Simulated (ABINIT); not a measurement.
A calculation with ABINIT 10.8.3 (patched build) of CdO (ASE script, structure typed inline):

Contents of run.py:

```python
import json, os
import numpy as np
from ase.units import GPa
from ase.calculators.abinit import Abinit, AbinitProfile
from ase import Atoms

atoms = Atoms(['Cd', 'Cd', 'O', 'O'],
              cell=[[3.6438946123, 0.0, 0.0], [-1.8219473062, 3.155705303, 0.0], [0.0, 0.0, 5.72849411]],
              scaled_positions=[[0.3333333333, 0.6666666667, 0.99866152], [0.6666666667, 0.3333333333, 0.49866152], [0.3333333333, 0.6666666667, 0.38623848], [0.6666666667, 0.3333333333, 0.88623848]],
              pbc=True)

profile = AbinitProfile(command='mpirun --bind-to none -np 4 abinit', pp_paths=[os.path.abspath('pseudos')])
params = dict(
    pps='pawxml', xc='PBE',
    ecut=625.8619,
    pawecutdg=1224.5124,
    pawxcdev=0,
    kptopt=1,
    ngkpt=[8, 8, 5],
    nshiftk=1,
    shiftk=[0.0, 0.0, 0.0],
    ixc=11,
    nband=22,
    occopt=3,
    tsmear=0.05,
    nstep=100,
    tolvrs=1e-09,
    prtwf=0,
    prtden=0,
)

atoms.calc = Abinit(profile=profile, directory='run', **params)
energy = atoms.get_potential_energy()
forces = atoms.get_forces()
stress = atoms.get_stress()
print(f'energy {energy:.6f} eV')
print('forces (eV/A)')
print(np.round(forces, 5))
print('stress (GPa, Voigt, tension positive)', np.round(stress / GPa, 4))
json.dump(dict(energy=energy, forces=forces.tolist(), stress=stress.tolist(), cell=atoms.cell.tolist(), frac=atoms.get_scaled_positions(wrap=False).tolist()), open('results.json', 'w'))
```

Potentials or basis: JTH PAW PBE v2.0.

Launch:

```console
$ python run.py
```

Measurements of this composition are mostly on another form, of space group No. 225.

Q: Write the same calculation in another form: native input, structure typed inline.

A: As run:

run.abi

```
# Pseudopotentials
pp_dirpath "./"
pseudos "Cd.GGA_PBE-JTH.xml, O.GGA_PBE-JTH.xml"

# Structure
acell 3*1.0
rprim
     6.8859628442     0.0000000000     0.0000000000
    -3.4429814222     5.9634187527     0.0000000000
     0.0000000000     0.0000000000    10.8252849744
ntypat 2
znucl 48 8
natom 4
typat 1 1 2 2
xred
     0.3333333333     0.6666666667     0.9986615200
     0.6666666667     0.3333333333     0.4986615200
     0.3333333333     0.6666666667     0.3862384800
     0.6666666667     0.3333333333     0.8862384800

# Plane-wave basis
ecut 23.0
pawecutdg 45.0
pawxcdev 0

# k points
kptopt 1
ngkpt 8 8 5
nshiftk 1
shiftk 0.0 0.0 0.0

# Exchange and correlation
ixc 11

# Bands and occupations
nband 22
occopt 3
tsmear 0.05 eV

# SCF cycle
nstep 100
tolvrs 1.0e-9

# Output
iomode 3
prtwf 0
prtden 0
prteig 0
prtebands 0
```

Potentials or basis: JTH PAW PBE v2.0.

Run with:

```console
$ mpirun --bind-to none -np 4 abinit run.abi > log 2>&1
```

Both were run:

|  | ASE script, structure typed inline | native input, structure typed inline |
| --- | --- | --- |
| Pressure | 2.4 GPa | 2.4 GPa |
| Largest force | 0.011 eV/Å | 0.011 eV/Å |
| Band gap on the k mesh | none (metal or under the smearing width) | none (metal or under the smearing width) |
| Valence electrons inside the program's atomic spheres | Cd 10.46; O 4.48 | Cd 10.46; O 4.48 |

Keys that steer only the numerical path or the files written may differ.

Two timed runs behind this (PBE single point; inputs of 4 atoms) took 28 s of wall time each, on 4 MPI ranks of Arm Neoverse V1. The hosts were shared, so the times are rough.
